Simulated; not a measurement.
Input and command of a calculation (plane waves; scalar-relativistic PAW potentials unless the input names others):

```yaml
crystal:
  lattice:
    - [0.0, 3.8391425516, 3.8391425516]
    - [3.8391425516, 0.0, 3.8391425516]
    - [3.8391425516, 3.8391425516, 0.0]
  atoms:
    - { symbol: Na, position: [0.75, 0.75, 0.75] }
    - { symbol: Na, position: [0.5, 0.5, 0.5] }
    - { symbol: Tl, position: [0.0, 0.0, 0.0] }
    - { symbol: Tl, position: [0.25, 0.25, 0.25] }
basis:
  ecutwfc: 420
kpoints:
  mp_grid: { grid: [10, 10, 10] }
hamiltonian:
  xc: pbesol
scf:
  occupations: { method: gaussian, width: 0.1 }
  lower_state_search: light
output:
  forces: true
  eigenvalues: true
  stress: true
```

```bash
dft run input.yaml --threads 1 --pin off --max-ram 2560MiB --backend cpu --events-out ev --progress --plain --runs-dir out
```

Abridged log:
```
Basis set: ecut = 420 eV, 2229 PW (Γ), exchange–correlation on 80×80×80 points (8 copies of the dense FFT grid, shifted against one another)
Bands: 27, of which v1, the nominal top of the filled ones, is band 22 counted from 1 (21 counted from 0)
Symmetry: 48 space group operations
k-points: 47 of 1000
SCF iter   1: F=—  HF=-25543.585878 eV  |F-HF|=—  |Δ(HF+E_count)|=         —  Δρ=2.05e-3  dr2=4.27e-3  ethr=1.77e-3  ⟨swp⟩=5.7  Hψ=5058  notcnv=0
SCF iter   2: F=—  HF=-25543.580411 eV  |F-HF|=—  |Δ(HF+E_count)|=   5.47e-3  Δρ=7.55e-4  dr2=1.18e-3  ethr=9.72e-6  ⟨swp⟩=2.0  Hψ=2486  notcnv=0
SCF iter   3: F=—  HF=-25543.580147 eV  |F-HF|=—  |Δ(HF+E_count)|=   2.64e-4  Δρ=2.81e-4  dr2=3.10e-4  ethr=2.68e-6  ⟨swp⟩=2.6  Hψ=2402  notcnv=0
SCF iter   4: F=—  HF=-25543.580051 eV  |F-HF|=—  |Δ(HF+E_count)|=   9.59e-5  Δρ=1.24e-4  dr2=1.27e-5  ethr=7.05e-7  ⟨swp⟩=3.0  Hψ=2245  notcnv=0
SCF iter   5: F=—  HF=-25543.580051 eV  |F-HF|=—  |Δ(HF+E_count)|=   2.66e-8  Δρ=4.00e-5  dr2=3.01e-6  ethr=2.88e-8  ⟨swp⟩=3.0  Hψ=2281  notcnv=0
SCF iter   6: F=—  HF=-25543.580051 eV  |F-HF|=—  |Δ(HF+E_count)|=   9.09e-8  Δρ=2.21e-5  dr2=3.39e-7  ethr=6.83e-9  ⟨swp⟩=3.0  Hψ=2334  notcnv=0
SCF iter   7: F=-25543.580051 eV  HF=-25543.580051 eV  |F-HF|=1.30e-9  |Δ(HF+E_count)|=   1.73e-7  Δρ=2.59e-6  dr2=7.14e-9  ethr=2.27e-10  ⟨swp⟩=5.9  Hψ=5590  notcnv=0
SCF 1 converged in 7 iterations: F = -25543.580051 eV  dr2 = 7.14e-9
SCF converged after 7 iterations
Free energy (F): -25543.580051 eV
Harris-Foulkes:  -25543.580051 eV  (|F-HF|=1.30e-9)
Internal energy: -25543.571857 eV  (E = F + TS)
E sigma→0 (E₀):  -25543.575954 eV
Entropy (-TS):   -0.008194 eV (-2.048 meV/atom)
Fermi energy:    6.739057 eV
--- Forces (eV/Å), atoms counted from 1 ---
  atom   1  Na     0.00000000     0.00000000     0.00000000
  atom   2  Na     0.00000000     0.00000000     0.00000000
  atom   3  Tl     0.00000000     0.00000000     0.00000000
  atom   4  Tl     0.00000000     0.00000000     0.00000000
--- Stress (GPa, compression-positive) ---
       -1.459580       0.000000       0.000000
        0.000000      -1.459580       0.000000
        0.000000       0.000000      -1.459580
  P = ⅓ Tr σ = -1.4596 GPa (-14.596 kbar)
```

Apart from outputs and empty bands, the input differs from a reference run on usual settings in scf.lower_state_search: not typed → "light". The reference, at the same geometry (not necessarily relaxed), gave pressure -1.46 GPa, largest force 0.000 eV/Å, no gap on the mesh. This run converged in 7 SCF iterations (reference: 7) with an energy at zero smearing within 0.01 meV/atom of the reference's, pressure -1.46 GPa, largest force 0.000 eV/Å, no gap on the mesh.

The run took 6.5 s on 1 thread of Arm Neoverse V2, on a shared host, peak memory 0.41 GiB.